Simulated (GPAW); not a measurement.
CdTe:

```xyz
2
Lattice="0.0011 3.2714 3.3062 3.1307 0.0518 3.2554 3.1386 3.2285 0.0439" Properties=species:S:1:pos:R:3 pbc="T T T"
Te    4.7028    4.9138    4.9541
Cd    0.0000    0.0000    0.0000
```

The cell isn't the ideal one: cell strained at random at fixed volume.

- Program: GPAW 26.7.0
- Task: relaxation of cell and atoms
- Functional: WC
- Potentials or basis: PAW data sets generated in the run's folder for this functional
- Cutoff: 600 eV
- Basis: pw
- k mesh: 4 × 4 × 4
- Occupations: fermi-dirac, width 0.05 eV
- Spin: no spin polarisation

At the start: pressure 1.6 GPa; volume 32.92 Å³/atom.

Task: How do energy, volume and symmetry change on relaxing?

Result: Over 11 steps the energy falls by 10.5 meV/atom and the volume is 34.06 Å³/atom (+3.5 %); space group F-43m (No. 216, to 0.05 Å).

The path:
```csv
step,energy change (eV),largest force (eV/Å),pressure (GPa),volume (Å³)
1,0.0000,0.1957,1.59,65.84
2,-0.0068,0.1386,1.23,66.31
3,-0.0178,0.0283,0.11,67.94
4,-0.0182,0.0418,-0.01,68.13
5,-0.0185,0.0487,-0.12,68.31
6,-0.0193,0.0462,-0.24,68.54
7,-0.0201,0.0247,-0.30,68.64
8,-0.0207,0.0084,-0.21,68.50
9,-0.0209,0.0221,-0.09,68.29
10,-0.0209,0.0211,-0.03,68.19
11,-0.0210,0.0148,0.01,68.13
```

Final structure:
```
Te Cd
1.0
    -0.00009    3.24311    3.24311
     3.23337   -0.00282    3.24604
     3.23310    3.24553   -0.00270
Te Cd
1 1
Cartesian
  4.8471 4.8646 4.8645
  0.0027 -0.0003 0.0003
```

Caveat: the k mesh is coarse (spacing up to 0.43 Å⁻¹), so the values aren't converged; the real-space grid changes only in steps as the cell moves.

Cost: the WC cell relaxation behind this (2 atoms in its input) needed 4.8 min on one thread of Arm Neoverse V2. The host was shared with other jobs.
